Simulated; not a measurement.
Li2CN2: a vibration from a frozen displacement

Method: DFT LDA, scalar-relativistic, plane waves, PAW. Settings: plane waves to 420 eV, k-mesh 10×10×10 (Γ-centred), Gaussian smearing 0.05 eV. No spin polarisation. Energies are free energies at this smearing, counted from the undisturbed cell; pressure is positive in compression.

The starting cell (as given, not relaxed at this level; it stands at -3.1 GPa, and it needn't be the usual structure):

```
Li C N
1.0
    -1.84350    1.84350    4.33400
     1.84350   -1.84350    4.33400
     1.84350    1.84350   -4.33400
Li C N
2 1 2
Direct
  0.75000 0.25000 0.50000
  0.25000 0.75000 0.50000
  0.00000 0.00000 0.00000
  0.14190 0.14190 0.00000
  0.85810 0.85810 0.00000
```

Every Li atom is moved by x along the Cartesian unit vector (0.000, -0.891, -0.453); the cell and all other atoms stay fixed. The cell's volume is 58.92 Å³; the moved atoms weigh 13.880 u together and the others 40.025 u. Some rows repeat others by symmetry and weren't run.

| x (Å) | ΔE (meV/cell) | total force on the moved atoms along the move (eV/Å) | pressure (GPa) |
| --- | --- | --- | --- |
| -0.2000 | 122.80 | 1.2968 | -2.1801 |
| -0.1750 | 92.79 | 1.1061 | -2.3997 |
| -0.1500 | 67.40 | 0.9272 | -2.5876 |
| -0.1250 | 46.35 | 0.7580 | -2.7449 |
| -0.1000 | 29.43 | 0.5970 | -2.8725 |
| -0.0750 | 16.45 | 0.4423 | -2.9709 |
| -0.0500 | 7.28 | 0.2922 | -3.0407 |
| 0.0000 | 0.00 | 0.0000 | -3.0966 |
| 0.0500 | 7.28 | -0.2922 | -3.0407 |
| 0.0750 | 16.45 | -0.4423 | -2.9709 |
| 0.1000 | 29.43 | -0.5970 | -2.8725 |
| 0.1250 | 46.35 | -0.7580 | -2.7449 |
| 0.1500 | 67.40 | -0.9272 | -2.5876 |
| 0.1750 | 92.79 | -1.1061 | -2.3997 |
| 0.2000 | 122.80 | -1.2968 | -2.1801 |

**Question.** What frequency belongs to this motion?

**Answer.** The force constant is k = −dF/dx = 5.844 eV/Å², from the parabola through x = -0.0500, 0 and 0.0500. In every cell the moved atoms swing against the rest, so the mass is μ = m₁m₂/(m₁ + m₂) = 10.306 u, and ν̃ = 521.5 cm⁻¹ × √(|k|/μ) = 393 cm⁻¹, at this cell's pressure of -3.1 GPa. The pattern needn't be a normal mode: ν̃² is then a weighted mean of the squared nonzero frequencies at the zone centre of this cell, taken without macroscopic field, so it lies between the lowest and the highest of them.

**Question.** How far does the harmonic law reach?

**Answer.** At x = -0.200 Å, kx²/2 = 116.88 meV against the computed 122.80 meV (+5.1 %): the well is still close to harmonic there.

**Question.** The pressure changes with x². What does that say about the frequency under compression?

**Answer.** With E = k(V)x²/2, k ∝ V^(−2γ) and x scaling with the cell as V^(1/3), P − P0 = −∂E/∂V = (2γ − 2/3) ΔE/V. At x = 0.0750 Å, V(P − P0) = 58.92 × 0.12565 / 160.2 eV = 46.21 meV and ΔE = 16.45 meV, so γ = 1/3 + V(P − P0)/(2ΔE) = 1.74. This is the Grüneisen parameter of the motion under uniform scaling of the cell: shrinking the cell evenly by 1 % in volume raises the frequency by about 1.74 %.

Run times: 8 of the runs behind this (LDA single point; inputs of 5 atoms) needed 2.6 to 14 s of wall time each (median 12 s), on one thread (processor not recorded). The program was a development build.
